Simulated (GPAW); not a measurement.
Runs of GPAW 26.7.0 on WS2. The cell holds a slab with vacuum, 3 atoms: a = 3.184 Å, b = 3.184 Å, c = 16.951 Å, α = 90.00°, β = 90.00°, γ = 120.00°. 

| task | level | potentials or basis | U | cell | k mesh | cutoff (eV) | smearing | maxiter | exx fraction | band path | band points | optimizer | mesh quality | gap on the mesh (eV) | largest force (eV/Å) |
| --- | --- | --- | --- | --- | --- | --- | --- | --- | --- | --- | --- | --- | --- | --- | --- |
| hybrid scf | r2SCAN0 | GPAW PAW data sets (gpaw-data 1.2.1), pw | - | as given | 5 × 5 × 1 | 450 | fermi-dirac 0.001 eV | 40 | 0.25 | - | - | - | coarse | 3.60 | - |
| band structure | LDA | PAW data sets generated in the run's folder for this functional, pw | - | as given | 7 × 7 × 2 | 600 | fermi-dirac 0.05 eV | 150 | - | GMKGALHA,LM,KH | 80 | - | not flagged | - | (b) |
| band structure | PBEsol+U | PAW data sets generated in the run's folder for this functional, pw | W d U = 6 eV | as given | 8 × 8 × 2 | 600 | fermi-dirac 0.05 eV | 150 | - | GMKGALHA,LM,KH | 100 | - | not flagged | - | (c) |
| relaxation of cell and atoms | r2SCAN | GPAW PAW data sets (gpaw-data 1.2.1), pw | - | relaxed | 7 × 7 × 2 | 600 | fermi-dirac 0.05 eV | 150 | - | - | - | BFGS | not flagged | 2.25 | 0.03 |
| band structure | LDA | JTH PAW 2.0, LDA, pw | - | as given | 7 × 7 × 2 | 600 | fermi-dirac 0.05 eV | 150 | - | GMKGALHA,LM,KH | 80 | - | not flagged | - | 0.44 |
| single point | PBEsol | PAW data sets generated in the run's folder for this functional, pw | - | as given | 10 × 10 × 2 | 600 | fermi-dirac 0.05 eV | 150 | - | - | - | - | not flagged | 1.98 | (a) |
| band structure | r2SCAN | GPAW PAW data sets (gpaw-data 1.2.1), pw | - | as given | 8 × 8 × 2 | 600 | fermi-dirac 0.05 eV | 150 | - | GMKGALHA,LM,KH | 80 | - | not flagged | 2.16 | 0.02 |
| single point | r2SCAN | GPAW PAW data sets (gpaw-data 1.2.1), pw | - | as given | 8 × 8 × 2 | 450 | fermi-dirac 0.05 eV | 120 | - | - | - | - | not flagged | 2.16 | 0.03 |

Alike in all rows: no spin polarisation.

Task: Fill in the values left out.

Result: (a) 0.12; (b) 0.45; (c) 0.20.

Caveats: some runs use coarse meshes; spin-orbit coupling is left out, which moves the levels of the heavy elements (some runs); the PAW data sets were made with another functional, which shifts forces and pressure a little (some runs); exact exchange converges slowly with the k mesh, and this mesh is small (some runs); the scaled meta-GGA exchange is a class typed in the script (some runs); the real-space grid changes only in steps as the cell moves (some runs); the program truncates these outside data sets (some runs); the cutoff is short for stress and forces, so pressures can be off by a GPa or more (some runs).

A k mesh can miss the band edges, and the runs leave out spin-orbit coupling on W.

Not every run made on this cell is shown here.

Timing: 8 timed runs behind this (inputs of 3 atoms) took 65 s to 45 min of wall time each (median 3.8 min), on one thread of various AMD EPYC, Arm Neoverse and Intel Xeon processors. For example: r2SCAN single point, 65 s; PBEsol single point, 77 s; LDA band structure (2 runs), 76 s to 4.3 min each; r2SCAN cell relaxation, 3.2 min; PBEsol+U band structure, 4.6 min; r2SCAN band structure, 8.6 min. This isn't a like-for-like benchmark. The hosts were shared with other jobs, which can slow a run.
